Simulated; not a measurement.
# What is wrong with this input? (MnGa$_{4}$)

The input below was meant for crystalline MnGa$_{4}$, with PBEsol, plane waves and PAW.

```yaml
crystal:
  lattice:
    - [-2.77186439, 2.77186439, 2.77186439]
    - [2.77186439, -2.77186439, 2.77186439]
    - [2.77186439, 2.77186439, -2.77186439]
  atoms:
    - { symbol: Mn, position: [0.0, 0.0, 0.0], spin: 0.65 }
    - { symbol: Ga, position: [0.0, 0.0, 0.5] }
    - { symbol: Ga, position: [0.0, 0.5, 0.0] }
    - { symbol: Ga, position: [0.5, 0.0, 0.0] }
    - { symbol: Ga, position: [0.5, 0.5, 0.5] }
basis:
  ecutwfc: 420
kpoints:
  mp_grid: { grid: [10, 10, 10] }
hamiltonian:
  xc: pbesol
scf:
  occupations: { method: gaussian, width: 0.1 }
output:
  forces: true
  stress: true
  eigenvalues: true
  populations: true
  force: true
magnetization:
  spin_polarized: true
```

Command:

```bash
dft run input.yaml --threads 1 --pin off --max-ram 2560MiB --backend cpu --events-out ev --progress --plain --runs-dir out
```

Output, shortened:

```text
Error: YAML parse error: error: line 25 column 3: unknown field `force`, expected one of write_density, write_potential, write_potential_components, volumetric_format, write_bands, fatbands, populations, hubbard, elf, band_densities, bader, dos, optics, efg, charged_corrections, wannier …
  --> <input>:25:3
   |
23 |   eigenvalues: true
24 |   populations: true
25 |   force: true
   |   ^ unknown field `force`, expected one of write_density, write_potential, write_potential_components, volumetric_format, write_bands, fatbands, populations, hubbard, elf, band_densities, bader, dos, optics, efg, charged_corrections, wannier, polarization, topological_invariants, transmission …
26 | magnetization:
27 |   spin_polarized: true
   |
```

Problem. Name the fault and the cure.

Solution. The fault is a key that the program doesn't know. The parser takes only the keys that it knows. The cure is the key removed, its setting being given under the right name.

Fix (which also takes the starting moments of the reference run):

```diff
 crystal:
   atoms:
-    - { symbol: Mn, position: [0.0, 0.0, 0.0], spin: 0.65 }
+    - { symbol: Mn, position: [0.0, 0.0, 0.0], spin: 0.59 }
 output:
-  force: true
```

The mended run converges, with no gap, a pressure of -1.85 GPa.

The mended run took 51 s on 1 thread of Intel(R) Xeon(R) Processor @ 2.50GHz (Skylake/Cascade Lake) (shared host), peak memory 0.57 GiB.